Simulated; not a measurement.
KAu$_{5}$: computed properties

The calculation used an electronic-structure code, DFT PBE, scalar-relativistic, plane waves, PAW.

Plane waves to 420 eV, a k mesh through Γ of 9×9×8 on the computed 6-atom cell and Gaussian smearing (0.10 eV); no spin polarisation.

The structure is relaxed at this level of theory with its symmetry kept. Whether it is the stable form of this composition wasn't checked.

```
CELL_PARAMETERS angstrom
5.82104 0.00000 0.00000
-2.91052 5.04116 0.00000
0.00000 0.00000 4.52431
ATOMIC_POSITIONS crystal
K 0.00000 0.00000 0.00000
Au 0.50000 0.00000 0.50000
Au 0.50000 0.50000 0.50000
Au 0.00000 0.50000 0.50000
Au 0.33333 0.66667 0.00000
Au 0.66667 0.33333 0.00000
```

```
Space group                                                       : P6/mmm (No. 191)
Volume per atom                                                   : 149.3 bohr³
Formation energy from the elements' standard states (uncorrected) : -0.230 eV/atom
Kohn–Sham band gap                                                : none (metal)
Density of states at the Fermi level                              : 1.34 states/eV per cell
Löwdin character within 0.5 eV of the Fermi level                 : Au 6s 46 %, Au 5d 27 %, K 4s 10 %, unprojected 18 %
Bader charges (e)                                                 : K (1 in the cell) 0.78, Au (3 in the cell) -0.15, Au (2 in the cell) -0.17
```

Spin-orbit coupling is left out, which matters for the bands of heavy elements.

Timing: 3 timed runs behind this needed 4.4 s to 2.1 min of wall time each, on one thread of Arm Neoverse V2 (where recorded). Among them: PBE single point, 2.1 min. Launch command of the longest: `dft run input.yaml --threads 1 --pin off --max-ram 2560MiB --backend cpu --events-out ev --progress --plain --runs-dir out`. Some hosts were shared, so the times are rough. The program was a development build.
